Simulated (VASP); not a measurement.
LaSb:

```xyz
2
Lattice="0.0000 3.2450 3.2450 3.2450 0.0000 3.2450 3.2450 3.2450 0.0000" Properties=species:S:1:pos:R:3 pbc="T T T"
La    0.0000    0.0000    0.0000
Sb    3.2450    3.2450    3.2450
```

```yaml
Program: VASP 6.6.1
Task: single point
Functional: PBE
Potentials_or_basis: VASP PAW PBE potentials, release 64 (La, Sb)
Cutoff: 520 eV
k_mesh: 7 × 7 × 7
Occupations: fermi-dirac, width 0.05 eV
Spin: no spin polarisation
```

On this cell: pressure 1.4 GPa; largest force zero by symmetry; band gap on the k mesh none (metal or under the smearing width).

The same run follows on a disturbed copy (atoms moved at random, drawn with an rms of 0.05 Å):

```
La Sb
1.0
     0.00000    3.24500    3.24500
     3.24500    0.00000    3.24500
     3.24500    3.24500    0.00000
La Sb
1 1
Direct
  0.99346 0.99185 0.01629
  0.49396 0.49807 0.50221
```

Problem. What does the disturbed cell give?

Solution. The energy (extrapolated to zero smearing) moves by +2.8 meV/atom; pressure 1.5 GPa; largest force 0.204 eV/Å; band gap on the k mesh none (metal or under the smearing width).

Forces in eV/Å, atoms in the order of the input:
```
La  -0.094 -0.162  0.080
Sb   0.094  0.162 -0.080
```

Stress tensor (GPa, compression positive):
```
 1.46 -0.03  0.01
-0.03  1.53  0.03
 0.01  0.03  1.45
```

Of two timed runs behind this (PBE single point; inputs of 2 atoms), the shorter needed 23 s of wall time and the longer 2.8 min, on one MPI rank of Intel Xeon Platinum 8488C (Sapphire Rapids). Launch command: `mpirun -np 1 vasp_std > vasp.out`. The hosts were shared, so the times are rough.
